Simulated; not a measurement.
## PbS: the change of energy above lowest point and pressure with volume scale

Free energy against uniform scaling of the volume at fixed shape and fractions; periodic cell, basis, potentials, k mesh and filling as listed. The results are calculated, by an electronic-structure code.

The cell before it is scaled or strained (space group Cmc2_1, No. 36):
```
cell vectors (Å)
   2.0569    -3.5658     0.0000
   2.0569     3.5658     0.0000
   0.0000     0.0000     7.5599
atoms (fractions of the cell vectors)
Pb  0.00103  0.99897  0.48673
Pb  0.99897  0.00103  0.98673
S   0.66715  0.33285  0.69247
S   0.33285  0.66715  0.19247
```

Settings of every row: functional PBEsol; dispersion none; potentials PAW; wave cutoff 420 eV; density cutoff 1680 eV; k mesh 6x6x4; k shift 0x0x0; occupations fermi dirac; smearing width 0.02 eV; spin none.

Limits: coarse k mesh, up to 40 meV an atom off; no spin-orbit coupling, which can matter with elements this heavy; the cell comes from a prototype or a list of computed structures and needn't be the stable phase.

| row | volume scale | V (Å³/atom) | energy above lowest point (meV/atom) | pressure (GPa) |
| --- | --- | --- | --- | --- |
| 1 | 0.9 | 24.952 | 24.8 | 4.65 |
| 2 | 0.925 | 25.645 | 9 | 2.71 |
| 3 | 0.95 | 26.338 | 1 | 1 |
| 4 | 0.975 | 27.031 | 0 | -0.49 |
| 5 | 1 | 27.724 | 5 | -1.78 |
| 6 | 1.025 | 28.417 | 15.2 | -2.9 |
| 7 | 1.05 | 29.11 | ? | ? |
| 8 | 1.075 | 29.803 | 48.6 | -4.73 |
| 9 | 1.1 | 30.496 | 70.7 | -5.47 |

Question: what energy above lowest point and pressure should row 7 give?

Worked fit of energy above lowest point. Take u = (V_r/V)^(2/3) − 1 with V_r = 27.377 Å³ an atom, which is twice the finite (Eulerian) strain; such expansions in the strain, on which the Birch-Murnaghan equation of state is built, carry the rest volume and the bulk modulus. The shown rows have u = 0.06378, 0.04453, 0.02613, 0.00852, -0.00836, -0.02455, -0.05503, -0.0694. Least squares give energy above lowest point = 1.8 − 296.8 × u + 10176 × u² + 2123 × u³ meV/atom; a parabola predicts inner rows, each left out in turn, worse (root mean square 0.16 against 0.041 meV/atom). The rows lie off it by 0.0, 0.1, 0.0, 0.0, 0.0, 0.0, 0.0, 0.0. Its lowest point lies at u = 0.0145, or V = 26.79 Å³ an atom, and the curvature there gives the bulk modulus at fixed shape and fractions, B = (4/9)(1 + u)² E″(u)/V = 56.2 GPa. Letting shape and atoms relax would as a rule lower it, by much in layered, chain or molecular crystals. The withheld row has u = -0.04009, so the fit gives 1.8 − 296.8 × (-0.04009) + 10176 × (-0.04009)² + 2123 × (-0.04009)³ = 29.9 meV/atom.

The calculation gave 29.9 meV/atom. The fit meets it to the printed digit.

Worked fit of pressure. Take u = (V_r/V)^(2/3) − 1 with V_r = 27.377 Å³ an atom, which is twice the finite (Eulerian) strain; such expansions in the strain, on which the Birch-Murnaghan equation of state is built, carry the rest volume and the bulk modulus. The shown rows have u = 0.06378, 0.04453, 0.02613, 0.00852, -0.00836, -0.02455, -0.05503, -0.0694. Least squares give pressure = −1.152 + 76.6 × u + 217.4 × u² + 139 × u³ GPa; a parabola predicts inner rows, each left out in turn, worse (root mean square 0.012 against 0.0074 GPa). The rows lie off it by 0.00, 0.01, 0.00, -0.01, 0.00, 0.00, 0.00, 0.00. The pressure vanishes at u = 0.0144, or V = 26.79 Å³ an atom, and there the bulk modulus at fixed shape and fractions is B = −V dP/dV = (2/3)(1 + u) dP/du = 56.1 GPa. Letting shape and atoms relax would as a rule lower it, by much in layered, chain or molecular crystals. The withheld row has u = -0.04009, so the fit gives −1.152 + 76.6 × (-0.04009) + 217.4 × (-0.04009)² + 139 × (-0.04009)³ = -3.88 GPa.

The calculation gave -3.88 GPa. The fit meets it to the printed digit.

Time and hardware: 9 timed runs behind this (inputs of 4 atoms) took 7 to 8.9 s of wall time each (median 7.8 s), on one thread of Arm Neoverse V1. The hosts were shared, so the times are rough. The program was a development build.
